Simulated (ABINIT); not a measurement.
Input of an ABINIT 10.8.3 (patched build) run:

The input run.abi:

```
# Datasets: one volume each
ndtset 7
getwfk -1
scalecart1 3*0.9795861087
scalecart2 3*0.9864848297
scalecart3 3*0.9932883884
scalecart4 3*1.0000000000
scalecart5 3*1.0066227096
scalecart6 3*1.0131594038
scalecart7 3*1.0196128224

# Pseudopotentials
pp_dirpath "./"
pseudos "Cu.GGA_PBE-JTH.xml, Cl.GGA_PBE-JTH.xml"

# Structure
acell 7.1502407847 7.1502407847 7.1502407846
rprim
     0.5066829975     0.2925335650     0.8109848663
    -0.5066829975     0.2925335650     0.8109848663
     0.0000000000    -0.5850671300     0.8109848663
ntypat 2
znucl 29 17
natom 2
typat 1 2
xred
     0.9872940000     0.9872940000     0.9872940000
     0.2457060000     0.2457060000     0.2457060000

# Plane-wave basis
ecut 26.0
pawecutdg 48.0

# k points
kptopt 1
ngkpt 9 9 9
nshiftk 1
shiftk 0.0 0.0 0.0

# Exchange and correlation
ixc 11

# Bands and occupations
nband 17
occopt 3
tsmear 0.00183747

# SCF cycle
nstep 100
tolvrs 1.0e-9

# Output
iomode 3
prtwf 1
prtden 0
prteig 0
prtebands 0
enunit 1
```

Potentials or basis: JTH PAW PBE v2.0.

Command:

```console
$ abinit run.abi > log 2>&1
```

**Question.** Estimate the pressure derivative of the bulk modulus.

**Answer.** 5.1 (rough: it moves with the points fitted).

**Question.** Estimate the bulk modulus at fixed shape and positions.

**Answer.** 49 GPa.

**Question.** Predict the equilibrium volume.

**Answer.** 19.97 Å³/atom.

Energy against volume, from the lowest point:
```
volume (Å³/atom)  energy (meV/atom)
          18.363              23.45
          18.754              12.82
          19.144               5.76
          19.535               1.56
          19.926               0.00
          20.316               0.84
          20.707               3.80
```

Caveat: pressures at fixed basis lie under the slope of the energies; the cell was scaled at fixed shape and fractional positions, which overstates the stiffness of a crystal with free parameters, most of all of layers and chains; the run has no spin polarisation.

The PBE equation of state behind this (2 atoms in its input) took 11 min on one thread of Arm Neoverse V1. The host was shared, so the time is rough.
